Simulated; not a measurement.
CrAgS2:

```
CELL_PARAMETERS angstrom
1.74870 1.00961 6.82700
-1.74870 1.00961 6.82700
0.00000 -2.01922 6.82700
ATOMIC_POSITIONS crystal
Ag 0.84400 0.84400 0.84400
Cr 0.00000 0.00000 0.00000
S 0.26590 0.26590 0.26590
S 0.72870 0.72870 0.72870
```

| Item | Value |
| --- | --- |
| Program | unnamed code |
| Task | relaxation of cell and atoms |
| Functional | revPBE |
| Dispersion | D3(BJ) |
| Potentials or basis | built-in PAW |
| Cutoff | 420 eV (not typed: the program's choice for these potentials) |
| k mesh | 9 × 9 × 9 |
| Occupations | fermi-dirac, width 0.05 eV |
| Spin | collinear spin, ferromagnetic start |
| Starting moments | [0.0, 3.0, 0.0, 0.0] μB |

At the start: volume 18.08 Å³/atom.

Question: How do energy, volume and symmetry change on relaxing?

Answer: It ends after 5 steps and the volume is 17.39 Å³/atom (-3.8 %); space group R3m (No. 160, to 0.05 Å); moment 3.00 μB per cell.

Step by step:
```
step  energy change (eV)  largest force (eV/Å)  volume (Å³)
   1              0.0000                0.5366        72.32
   2             -0.0419                0.1717        69.96
   3             -0.0441                0.0064        69.54
   4             -0.0441                0.0035        69.56
   5             -0.0433                0.0034        69.56
```

Final structure:
```
Ag Cr S
1.0
     1.72334    0.99497    6.76088
    -1.72334    0.99497    6.76088
     0.00000   -1.98994    6.76088
Ag Cr S
1 1 2
Cartesian
  0.0000 0.0000 17.1442
  0.0000 0.0000 -0.0135
  0.0000 0.0000 5.4004
  0.0000 0.0000 14.7605
```

Caveat: the plane-wave basis is chosen anew once the cell has moved, so the energies of steps on either side of that aren't comparable; a cell with one magnetic atom can't hold antiferromagnetic order, which such compounds often take; the PAW data sets come from PBE, with cores solved anew for the run's functional, which leaves a small shift of forces and pressure.

Run time: the revPBE+D3(BJ) cell relaxation behind this (4 atoms in its input) took 33 s of wall time on 2 threads of AMD EPYC 9R45 (Zen 5), with a peak memory of 0.71 GiB. Command: `dft run input.yaml --threads 2 --pin off --max-ram 5632MiB --backend cpu --events-out ev --progress --plain --runs-dir out`. The host was shared, so the time is rough. The program was a development build.
